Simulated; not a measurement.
The system is InBi.

```xyz
2
Lattice="0.0000 3.3835 3.3835 3.3835 0.0000 3.3835 3.3835 3.3835 0.0000" Properties=species:S:1:pos:R:3 pbc="T T T"
Bi    5.0753    5.0753    5.0753
In    0.0000    0.0000    0.0000
```

Measurements of this composition are mostly on another form, of space group No. 129.

Base run:

- Program: an electronic-structure code
- Functional: r2SCAN
- Potentials or basis: built-in PAW
- Cutoff: 500 eV (not typed: the program's choice for these potentials)
- k mesh: 7 × 7 × 7
- Occupations: fermi-dirac, width 0.05 eV
- Spin: spin-orbit coupling, no magnetisation

Its results: band gap on the k mesh none (metal or under the smearing width); pressure 0.3 GPa.

Q: The run is repeated on the same cell with these changes: spin from spin-orbit coupling, no magnetisation to no spin polarisation; potential files from those of the base run to others of the same set. What comes out?

A: Band gap on the k mesh none (metal or under the smearing width); pressure -0.1 GPa.

Caveats: the PAW data sets come from PBE, with cores solved anew for the run's functional, which leaves a small shift of forces and pressure; spin-orbit coupling is left out, which moves the levels of the heavy elements (some runs).

Wall time of the runs with 2 atoms in the input: r2SCAN band structure, 17 s; r2SCAN band structure with spin-orbit coupling, 48 s. They ran on 2 threads of Arm Neoverse V2. Each time covers all that its run computed. The hosts were shared with other jobs. The program was a development build.
